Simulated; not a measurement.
Calculated gradients around a point defect for ZnS with Ag replacing Zn

Defect: Ag replacing Zn, cell charge -1, 32 atoms; a supercell of ZnS (space group P6_3mc) built from an entry of the Crystallography Open Database (COD), with the ions relaxed around the defect (PBE).

Space group P3m1 (No. 156); a = 7.6454, c = 12.5200 Å, γ = 120.00°.

| site | Wyckoff | site symmetry | x | y | z |
| --- | --- | --- | --- | --- | --- |
| Zn1 | 3d | .m. | 0.8321 | 0.6642 | 0.0009 |
| Zn3 | 1b | 3m. | 0.3333 | 0.6667 | 0.0022 |
| Zn5 | 3d | .m. | 0.8325 | 0.6650 | 0.5011 |
| Zn7 | 1b | 3m. | 0.3333 | 0.6667 | 0.4961 |
| Ag | 1a | 3m. | 0.0000 | 0.0000 | 0.2598 |
| Zn10 | 3d | .m. | 0.9941 | 0.4970 | 0.2455 |
| Zn13 | 3d | .m. | 0.1670 | 0.8330 | 0.7502 |
| Zn16 | 1c | 3m. | 0.6667 | 0.3333 | 0.7513 |
| S17 | 3d | .m. | 0.8284 | 0.6568 | 0.1830 |
| S19 | 1b | 3m. | 0.3333 | 0.6667 | 0.1883 |
| S21 | 3d | .m. | 0.8323 | 0.6646 | 0.6890 |
| S23 | 1b | 3m. | 0.3333 | 0.6667 | 0.6848 |
| S25 | 1a | 3m. | 0.0000 | 0.0000 | 0.4550 |
| S26 | 3d | .m. | 0.9986 | 0.4993 | 0.4360 |
| S29 | 3d | .m. | 0.1669 | 0.8331 | 0.9368 |
| S32 | 1c | 3m. | 0.6667 | 0.3333 | 0.9348 |

One atom of each set is listed.

All values are calculated (DFT, PBE, plane waves and PAW, scalar-relativistic, 420 eV cutoff, Γ-centred 3×3×2 k-points, Fermi–Dirac smearing 0.01 eV, cell charge -1), not measured.

Conventions: |V_zz| ≥ |V_yy| ≥ |V_xx|, η = (V_xx − V_yy)/V_zz, C_Q = eQV_zz/h.

Moments used: Q(33S) = -69.40 mb; Q(67Zn) = 122.0 mb. A dash for C_Q marks nuclei without such a moment.

The last gradient column comes from a run on the pure host: its own cell of 8 atoms at the same lattice, PBE, 10×10×3 k-points, ions relaxed with PBE. Small differences can come from the two k-meshes.

**Question.** What gradients do the nuclei at and around the defect feel?

**Answer.** The run is not spin-polarised.

```csv
site,atoms alike,distance (Å),V_zz (10²¹ V/m²),η,C_Q (MHz),V_zz (η) in the pure host
Ag,1,0.00,-1.46,0.00,–,Zn -0.007 (0.00)
S25,1,2.44,-4.58,0.00,7.68,0.18 (0.00)
S17,3,2.47,-4.98,0.29,8.36,0.11 (0.00)
Zn5,3,3.75,-1.80,0.17,-5.30,0.15 (0.00)
Zn10,3,3.83,2.90,0.33,8.57,-0.007 (0.00)
Zn1,3,3.93,-2.16,0.44,-6.39,0.15 (0.00)
S26,3,4.41,0.51,0.34,-0.855,0.18 (0.00)
S19,1,4.50,0.91,0.00,-1.53,0.11 (0.00)
S29,3,4.61,0.66,0.28,-1.11,0.18 (0.00)
Zn7,1,5.31,1.06,0.00,3.13,0.15 (0.00)
Zn3,1,5.47,-0.87,0.00,-2.56,0.15 (0.00)
S21,3,5.82,-1.18,0.13,1.98,0.11 (0.00)
S23,1,6.91,-0.051,0.00,0.085,0.11 (0.00)
Zn16,1,7.57,-0.97,0.00,-2.86,-0.007 (0.00)
```

The nearest sites are listed, then the nearest (where missing) and the farthest of each element: 14 of 16 sites, with |V_zz| up to 0.52 on the others.

Against the pure host, among the host's own atoms, the gradient tensor moves most on S17 at 2.47 Å, by 4.93 along its most changed direction (V_zz from 0.11 to -4.98, now along another axis); on Zn16, the farthest listed (7.57 Å), it moves by 0.96. On S17, Zn5 and S26 the largest value lies along another axis than in the host, so the two V_zz can't be compared directly. On S25, Zn1, Zn3, S21 and S23 the defect's part outweighs the host's, and V_zz turns sign along the same axis.

The impurity has 4 S at 2.44–2.47 Å.

The defect repeats with the cell of 32 atoms, so it feels its images. Zn10, S26, S19, Zn7, Zn3, S23 and Zn16 lie about as near to a second image as to the first, so V_zz and η there (zeros too) aren't those beside a lone defect. The relaxation keeps the site symmetry 3m of the start, so the impurity can move only along its axis; a start off the site could end lower. A uniform background compensates the cell's charge. Without spin–orbit coupling (the program notes it for Ag) the gradients can shift by some per cent, and by up to a factor of two, as the program warns.

Of two timed runs behind this (inputs of 8 to 32 atoms), the shorter needed 65 s of wall time and the longer 8 min, on one thread of Arm Neoverse N1 or Arm Neoverse V2. Launch command: `dft run input.yaml --threads 1 --pin off --max-ram 3072MiB --backend cpu --events-out ev --progress --plain --runs-dir out`. The machines were shared with other jobs. The program was a development build.
